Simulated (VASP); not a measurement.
Crystal: TiSe2.

```
CELL_PARAMETERS angstrom
3.53600 0.00000 0.00000
-1.76800 3.06227 0.00000
0.00000 0.00000 6.00400
ATOMIC_POSITIONS crystal
Se 0.66667 0.33333 0.74480
Se 0.33333 0.66667 0.25520
Ti 0.00000 0.00000 0.00000
```

```yaml
Program: VASP 6.6.1
Task: relaxation of cell and atoms
Functional: PBEsol
Dispersion: rVV10
Potentials_or_basis: VASP PAW PBE potentials, release 64 (Se, Ti_sv)
Cutoff: 600 eV
k_mesh: 9 × 9 × 5
Occupations: fermi-dirac, width 0.05 eV
Spin: no spin polarisation
```

At the start: pressure -2.6 GPa; volume 21.67 Å³/atom.

Where does the relaxation end?

Over 12 steps the energy falls by 9.9 meV/atom and the volume is 20.39 Å³/atom (-5.9 %); space group P-3m1 (No. 164, to 0.05 Å).

The path:
```csv
step,energy change (eV),largest force (eV/Å),pressure (GPa),volume (Å³)
1,0.0000,0.0450,-2.59,65.01
2,-0.0099,0.4720,2.00,61.77
3,-0.0176,0.2592,0.08,63.03
4,-0.0232,0.1485,-0.03,62.67
5,-0.0247,0.0598,-0.13,62.37
6,-0.0262,0.0578,-0.12,62.14
7,-0.0291,0.0491,0.17,61.44
8,-0.0263,0.0176,0.79,60.03
9,-0.0295,0.0488,0.35,61.07
10,-0.0284,0.1108,-0.76,61.47
11,-0.0298,0.0015,-0.08,61.19
12,-0.0298,0.0021,0.01,61.18
```

Final structure:
```
CELL_PARAMETERS angstrom
3.46843 0.00000 0.00000
-1.73422 3.00375 0.00000
0.00000 0.00000 5.87265
ATOMIC_POSITIONS crystal
Se 0.66667 0.33333 0.73625
Se 0.33333 0.66667 0.26375
Ti 0.00000 0.00000 0.00000
```

Caveat: the PAW data sets were made with another functional, which shifts forces and pressure a little.

The VASP run behind this (3 atoms in its input) took 21 min of wall time on one MPI rank of Intel Xeon 6975P-C (Granite Rapids). The command was `mpirun -np 1 vasp_std > vasp.out`. The host was shared with other jobs.
